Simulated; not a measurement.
All numbers below come from an electronic-structure code, DFT PBE, scalar-relativistic, plane waves, PAW. All cells share a 420 eV cutoff and Γ-centred k meshes spaced at most 0.3 Å⁻¹ (0.19 for metals, 2π included).

All energies are static (0 K, no zero-point motion). The comparison covers the computed candidates alone. For metals, differences of a few meV/atom aren't resolved. No run is spin-polarised.

5 distinct structures were compared, and only named types are asked about.

Which is lower for Ti₂Cd, the fluorite or the cuprite structure, and by how much?

The fluorite structure, by 1418 meV/atom. It takes 21.7 Å³/atom against 31.1.

Which is lower for Ti₂Cd, the beta-cristobalite or the cuprite structure, and by how much?

The cuprite structure, by 783 meV/atom. It takes 31.1 Å³/atom against 69.4.

Which is lower for Ti₂Cd, the fluorite or the beta-cristobalite structure, and by how much?

The fluorite structure, by 2201 meV/atom. It takes 21.7 Å³/atom against 69.4.

Run times: 8 of the runs behind this (PBE cell relaxation; inputs of 2 to 6 atoms) took 12 s to 11 min of wall time each (median 96 s), on 1 to 2 threads of various AMD EPYC, Arm Neoverse and Intel Xeon processors. The hosts were shared, and the program was a development build.
